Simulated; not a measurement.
**ZrS (Fm-3m) under several functionals**

Plane-wave DFT with scalar-relativistic PAW potentials. The same structure was relaxed (cell and atoms, symmetry kept) in separate runs at each level. No spin polarisation.

| level | cutoff (eV) | k mesh | V (Å³/atom) | a (Å) | B0 (GPa) |
| --- | --- | --- | --- | --- | --- |
| LDA | 420 | 14×14×14 | 16.911 | 5.134 | – |
| PBEsol | 420 | 14×14×14 | 17.234 | 5.166 | 148 |
| PBE+D3(BJ) | 420 | 14×14×14 | 17.251 | 5.168 | – |
| r2SCAN | 500 | 14×14×14 | 17.830 | 5.225 | 140 |

Task: Where does PBE (420 eV, k mesh 14×14×14) fall?

Result: V (Å³/atom) 17.867, a (Å) 5.229, B0 (GPa) 133. Its volume is the largest of the set. The usual order of volumes, LDA < PBEsol < PBE, holds here (16.911, 17.234, 17.867 Å³/atom). As a rule LDA overbinds; PBEsol, built on the gradient expansion of slowly varying densities, lies between LDA and PBE; PBE's stronger gradient term for exchange weakens bonds. Adding D3 to PBE changes the volume by -3.4 %; the term is attractive, so it pulls cells in. In metals the pairwise form ignores screening by the conduction electrons and often pulls in too far. r2SCAN lies 0.2 % under PBE in volume. B0 goes from 148.0 to 133.5 GPa as the volume grows by 3.7 %; on one curve with B' = 4.4 the volume alone, B ∝ V^(−B'), would give 126.1 GPa, and the rest of the difference is the functional's own stiffness.

Time and hardware: 21 of the runs behind this (inputs of 2 atoms) took 2.4 to 30 s of wall time each (median 7.7 s), on one thread of various AMD EPYC, Arm Neoverse and Intel Xeon processors. For example: PBE single point (7 runs), 2.4 to 2.9 s each; LDA cell relaxation, 8 s; PBE cell relaxation, 16 s; r2SCAN cell relaxation, 30 s. This isn't a like-for-like benchmark. The hosts were shared with other jobs. The program was a development build.
